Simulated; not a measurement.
## As: from pressures at one cell to lattice constants

Space group R-3m:H (No. 166). a = 3.759 Å, b = 3.759 Å, c = 10.457 Å, α = 90.00°, β = 90.00°, γ = 120.00°
```tsv
atom	site	symmetry	x	y	z
As	6c	3m	0.3333	0.6667	0.8942
```

The runs use the primitive cell with vectors (1.880, 1.085, 3.486), (-1.880, 1.085, 3.486), (0.000, -2.171, 3.486) Å, to which the k mesh refers.

The structure is trigonal, space group R-3m (No. 166). Conventional cell: a = 3.759 Å, b = 3.759 Å, c = 10.457 Å, α = 90.00°, β = 90.00°, γ = 120.00°. As (site symmetry 3m) has 3 As at 2.52 Å as nearest neighbours.

The structure is an experimental refinement, used without relaxation.

All-electron LAPW, scalar-relativistic.

The runs use a Γ-centred 13×13×13 k mesh, Fermi–Dirac smearing of 0.05 eV, basis error target 1 meV/atom, no spin polarisation.

With PBE, a Birch–Murnaghan fit over five volumes gives V0 = 22.36 Å³/atom, B0 = 69.4 GPa and B0′ = 4.15. At the listed cell (21.33 Å³/atom) the functionals give these pressures:

```tsv
functional	P (GPa)
PBE	3.60
LDA	-1.50
PBEsol	0.13
r²SCAN	1.76
```

Problem. Taking the stiffness at this cell, B = B0 + B0′P = 84.3 GPa, to hold for all functionals, estimate each one's zero-pressure volume for this shape.

Solution. Murnaghan's form from the cell, V0 = V (1 − B0′P/B)^(−1/B0′), gives LDA 20.97, PBEsol 21.37, r²SCAN 21.80 Å³/atom, against 22.36 for PBE; in length, LDA -2.1 %, PBEsol -1.5 %, r²SCAN -0.8 % from PBE. Each functional's own stiffness differs, by 20 to 30 % at times, and the shifts of volume are uncertain by as much.

Cost: 8 timed runs behind this (inputs of 2 atoms) took 48 to 67 s of wall time each (median 57 s), on one thread of Arm Neoverse V1 (where recorded). Launch command: `dft run input.yaml --threads 1 --pin off --max-ram 2048MiB --backend cpu --events-out ev --progress --plain --runs-dir out`. Some hosts were shared with other jobs. The program was a development build.
